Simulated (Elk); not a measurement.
Doping Sc2C through the nuclear charge of Sc

In a virtual crystal each site holds one averaged atom with a fractional nuclear charge, a model of a random alloy or of doping without local disorder.

The cell is held:

```
cell (Å)
  3.3328 0.0000 0.0000
  -1.6664 2.8863 0.0000
  0.0000 0.0000 5.6499
atom  nuclear charge  fractional position
  1  21.00  0.6667 0.3333 0.7176
  2  21.00  0.3333 0.6667 0.2824
  3  6.00  0.0000 0.0000 0.5000
```

The cell is Materials Project entry mp-29941, used as a structure alone.

Level of theory: DFT with PBE, scalar-relativistic, in Elk 11.2.3 (with local patches); a Γ-centred 11×11×6 k mesh, Fermi–Dirac smearing of 0.054 eV, R·Kmax = 7.5, lmax = 8, sphere radii Sc 2.34, C 1.75 bohr, no spin polarisation. all-electron APW+lo with Dirac cores.

Elk's basis wasn't converged run by run.

Atoms 1, 2 change charge, and the electrons follow. A fractional atom takes the basis of the next heavier element. The C 1s level counts as depth below the Fermi level (valence top where gapped). N(EF) comes from the interpolated density of states, gaps from the mesh and a band path.

```
                              charges  gap (eV)  N(EF), interpolated DOS (states/eV/atom)  sphere electrons − Z, atom 1  interstitial electrons  C 1s (eV)
                        20.95 (Ca–Sc)      0.00                                      0.81                        -1.909                   4.725     264.25
                        21.05 (Sc–Ti)      0.00                                      0.89                        -1.927                   4.772     264.39
                        21.40 (Sc–Ti)      0.00                                      1.07                        -1.964                   4.883     264.80
                        21.49 (Sc–Ti)      0.00                                      1.07                             ?                   4.901     264.89
host + 0.98 e on a uniform background      0.00                                      0.90                        -1.755                   5.339     264.56
```

Q: Give the missing entry: row "21.49 (Sc–Ti)", column "sphere electrons − Z, atom 1".

A: -1.968.

Q: One more run of the series gave gap (eV) = 0.00, N(EF), interpolated DOS (states/eV/atom) = 0.85, sphere electrons − Z, atom 1 = -1.918, interstitial electrons = 4.749, C 1s (eV) = 264.32. Which charges did it have?

A: 21.00 (Sc). Other candidates weren't computed, and some may come near.

Q: Test the rigid-band picture on the row 20.95 (Ca–Sc).

A: It removes 0.10 electrons a cell. With a mean N(EF) of 2.49 states/eV a cell, rigid bands would move the Fermi level by -0.04 eV. The C 1s level deepens by -0.07 eV. The two needn't agree, since the added charge also shifts the potential at the watched atom.

Time and hardware: 6 timed runs behind this (inputs of 3 atoms) took 52 to 55 s of wall time each (median 53 s), on one thread of Intel Xeon Platinum 8488C (Sapphire Rapids). Launch command: `OMP_NUM_THREADS=1 elk`. The machines were shared with other jobs.
